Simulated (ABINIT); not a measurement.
HgS, 2 atoms in the cell. Symmetry: Fm-3m, No. 225, cubic system. Conventional cell: a = 5.582 Å, b = 5.582 Å, c = 5.582 Å, α = 90.00°, β = 90.00°, γ = 90.00°. Hg (site symmetry m-3m) has 6 S at 2.79 Å as nearest neighbours. S (site symmetry m-3m) is surrounded by 6 Hg at 2.79 Å. Measurements of this composition are mostly on another form, of space group No. 152.

```yaml
Program: ABINIT 10.8.3 (patched build)
Task: equation of state
Functional: LDA
Potentials_or_basis: JTH PAW LDA v2.0
Cutoff: 707 eV
k_mesh: 8 × 8 × 8
Occupations: fermi-dirac, width 0.05 eV
Spin: no spin polarisation
Fine-grid_cutoff: 1306.15 eV
```

Potentials or basis: JTH PAW LDA v2.0.

Run with:

```sh
$ abinit run.abi > log 2>&1
```

Hardware: 1 thread of Arm Neoverse N1, with other jobs on the host.

Question: How long does it take, and how much memory?

Answer: It took 5.1 min on 1 thread of Arm Neoverse N1, with other jobs on the host, peak memory 0.15 GiB. Counts: scf iterations 104, mpi ranks 1, k points 29, bands 13, plane waves 1768.
